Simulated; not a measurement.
CoTe2 (Mattagamite):

```xyz
6
Lattice="5.3010 0.0000 0.0000 0.0000 6.2980 0.0000 0.0000 0.0000 3.8820" Properties=species:S:1:pos:R:3 pbc="T T T"
Te    3.8167    0.8817    1.9410
Te    4.1348    4.0307    0.0000
Te    1.4843    5.4163    1.9410
Te    1.1662    2.2673    0.0000
Co    2.6505    3.1490    1.9410
Co    0.0000    0.0000    0.0000
```

Base run:

```yaml
Program: an electronic-structure code
Functional: revPBE
Potentials_or_basis: built-in PAW
Cutoff: "420 eV (not typed: the program's choice for these potentials)"
k_mesh: 5 × 4 × 7
Occupations: fermi-dirac, width 0.05 eV
Spin: collinear spin, ferromagnetic start
Starting_moments: "[0.0, 0.0, 0.0, 0.0, 2.0, 2.0] μB"
```

Its results: band gap on the k mesh none (metal or under the smearing width); pressure 3.7 GPa; net moment 1.40 μB per cell; site moments Te +0.01; Co +0.67 μB; largest force 0.313 eV/Å.

The run is repeated on the same cell with these changes: functional from revPBE to RPBE. What comes out?

Band gap on the k mesh none (metal or under the smearing width); pressure 4.4 GPa; net moment 1.48 μB per cell; site moments Te +0.01; Co +0.71 μB; largest force 0.301 eV/Å.

Caveats: spin-orbit coupling is left out, which moves the levels of the heavy elements; the PAW data sets come from PBE, with cores solved anew for the run's functional, which leaves a small shift of forces and pressure.

Wall time of the runs with 6 atoms in the input: RPBE band structure, 64 s; revPBE band structure, 66 s. They ran on 2 threads of AMD EPYC 7R13 (Zen 3). Launch command: `dft run input.yaml --threads 2 --pin off --max-ram 5632MiB --backend cpu --events-out ev --progress --plain --runs-dir out`. Each time covers all that its run computed. The hosts were shared, and the program was a development build.
